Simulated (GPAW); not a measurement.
YSb in GPAW: convergence with k mesh

Crystal: YSb.

```xyz
2
Lattice="0.0000 3.0950 3.0950 3.0950 0.0000 3.0950 3.0950 3.0950 0.0000" Properties=species:S:1:pos:R:3 pbc="T T T"
Sb    0.0000    0.0000    0.0000
Y     3.0950    3.0950    3.0950
```

- Program: GPAW 26.7.0
- Task: convergence study
- Functional: r2SCAN
- Potentials or basis: GPAW PAW data sets (gpaw-data 1.2.1)
- Cutoff: 600 eV
- Basis: pw
- k mesh: 2 × 2 × 2
- Occupations: fermi-dirac, width 0.05 eV
- Spin: no spin polarisation

These are the settings of the first run; the series varies k mesh, with any setting tied to it.

Hardware: 1 thread of Intel(R) Xeon(R) Platinum 8488C (Sapphire Rapids), with other jobs on the host.

```csv
k mesh,"energy less the tightest run, at zero smearing (meV/atom)",pressure (GPa),SCF cycles,CPU time (s),peak memory (GiB)
2 × 2 × 2,511.61,-0.33,16,12,0.34
3 × 3 × 3,104.09,0.46,16,14,0.34
4 × 4 × 4,14.81,0.43,16,22,0.34
5 × 5 × 5,4.90,0.52,16,27,0.34
6 × 6 × 6,0.46,0.52,16,39,0.35
7 × 7 × 7,0.00,0.47,16,48,0.35
8 × 8 × 8,0.01,0.47,16,67,0.36
10 × 10 × 10,0.00,0.48,16,110,0.38
```

Against the tightest run, the energy stays within 1 meV/atom from 6 × 6 × 6 on; the pressure stays within 0.1 GPa from 3 × 3 × 3 on. Meshes of other sizes hit other points, so gaps and Fermi surfaces needn't settle smoothly. The tightest run that finished is the yardstick and may itself not be fully converged.

Caveat, for the tightest run too: the PAW data sets were made with another functional, which shifts forces and pressure a little. The run has no spin-orbit coupling, so splittings on Sb are missing.
